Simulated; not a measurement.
Calculated gradients around a point defect for BeS with fluorine replacing S

Defect: fluorine replacing S, cell charge +1, 54 atoms; a supercell of BeS (zinc blende type, F-43m) built from a Materials Project structure (computed, not necessarily an observed phase), with the ions relaxed around the defect (PBE).

Space group F-43m (No. 216); a = 14.6109 Å.

| site | Wyckoff | site symmetry | x | y | z |
| --- | --- | --- | --- | --- | --- |
| Be1 | 16e | .3m | 0.4146 | 0.0854 | 0.4146 |
| Be3 | 24g | 2.mm | 0.7500 | 0.0843 | 0.7500 |
| Be5 | 48h | ..m | 0.7509 | 0.9170 | 0.5830 |
| Be14 | 4d | -43m | 0.7500 | 0.7500 | 0.7500 |
| Be18 | 16e | .3m | 0.0832 | 0.5832 | 0.9168 |
| F | 4a | -43m | 0.5000 | 0.0000 | 0.5000 |
| S29 | 48h | ..m | 0.6655 | 0.9996 | 0.6655 |
| S32 | 16e | .3m | 0.8334 | 0.8334 | 0.6666 |
| S36 | 16e | .3m | 0.1665 | 0.6665 | 0.8335 |
| S42 | 24f | 2.mm | 0.0000 | 0.6665 | 0.0000 |

One atom of each set is listed; the run and its k-mesh use a cell of 54 atoms with edges of 10.33, 10.33, 10.33 Å.

All values are calculated (DFT, PBE, plane waves and PAW, scalar-relativistic, 420 eV cutoff, Γ-centred 2×2×2 k-points, Fermi–Dirac smearing 0.01 eV, cell charge +1), not measured.

C_Q = eQV_zz/h, which is 24.18 MHz for Q = 1 b and V_zz = 10²¹ V/m²; η = (V_xx − V_yy)/V_zz.

Moments used: Q(9Be) = 52.88 mb; Q(33S) = -69.40 mb. A dash for C_Q marks nuclei without such a moment.

Problem. What gradients do the nuclei at and around the defect feel?

Solution. The run is not spin-polarised.

```json
{"site": "F", "atoms alike": "1", "distance (Å)": "0.00", "to the next image (Å)": "10.33", "V_zz (10²¹ V/m²)": "0.00", "η": "–", "C_Q (MHz)": "–"}
{"site": "Be1", "atoms alike": "4", "distance (Å)": "2.16", "to the next image (Å)": "8.66", "V_zz (10²¹ V/m²)": "0.85", "η": "0.00", "C_Q (MHz)": "1.08"}
{"site": "S29", "atoms alike": "12", "distance (Å)": "3.42", "to the next image (Å)": "6.91", "V_zz (10²¹ V/m²)": "1.46", "η": "0.34", "C_Q (MHz)": "-2.45"}
{"site": "Be5", "atoms alike": "12", "distance (Å)": "4.05", "to the next image (Å)": "7.20", "V_zz (10²¹ V/m²)": "0.053", "η": "0.77", "C_Q (MHz)": "0.068"}
{"site": "S42", "atoms alike": "6", "distance (Å)": "4.87", "to the next image (Å)": "7.70", "V_zz (10²¹ V/m²)": "0.073", "η": "0.62", "C_Q (MHz)": "-0.123"}
{"site": "Be3", "atoms alike": "6", "distance (Å)": "5.31", "to the next image (Å)": "5.31", "V_zz (10²¹ V/m²)": "-0.087", "η": "0.53", "C_Q (MHz)": "-0.112"}
{"site": "S32", "atoms alike": "4", "distance (Å)": "5.96", "to the next image (Å)": "5.96", "V_zz (10²¹ V/m²)": "-0.25", "η": "0.00", "C_Q (MHz)": "0.421"}
{"site": "S36", "atoms alike": "4", "distance (Å)": "5.96", "to the next image (Å)": "5.96", "V_zz (10²¹ V/m²)": "-0.21", "η": "0.00", "C_Q (MHz)": "0.358"}
{"site": "Be14", "atoms alike": "1", "distance (Å)": "6.33", "to the next image (Å)": "6.33", "V_zz (10²¹ V/m²)": "0.00", "η": "–", "C_Q (MHz)": "0"}
{"site": "Be18", "atoms alike": "4", "distance (Å)": "6.33", "to the next image (Å)": "6.33", "V_zz (10²¹ V/m²)": "0.013", "η": "0.00", "C_Q (MHz)": "0.017"}
```

In the pure host every site is cubic and has no gradient, so all of these come from the defect and its images; values under about 0.05 can also be noise of the relaxation.

The impurity has 4 Be at 2.16 Å.

The defect repeats with the cell of 54 atoms, so it feels its images. Be3, S32, S36, Be14 and Be18 lie about as near to a second image as to the first, so V_zz and η there (zeros too) aren't those beside a lone defect. The relaxation keeps the site symmetry -43m of the start, so the impurity can't leave its site; a start off the site could end lower. A uniform background compensates the cell's charge.

Time and hardware: the run behind this (54 atoms in its input) took 67 s of wall time on one thread of Intel Xeon Platinum 8488C (Sapphire Rapids). Launch command: `dft run input.yaml --threads 1 --pin off --max-ram 3072MiB --backend cpu --events-out ev --progress --plain --runs-dir out`. The machine was shared, so the time is rough. The program was a development build.
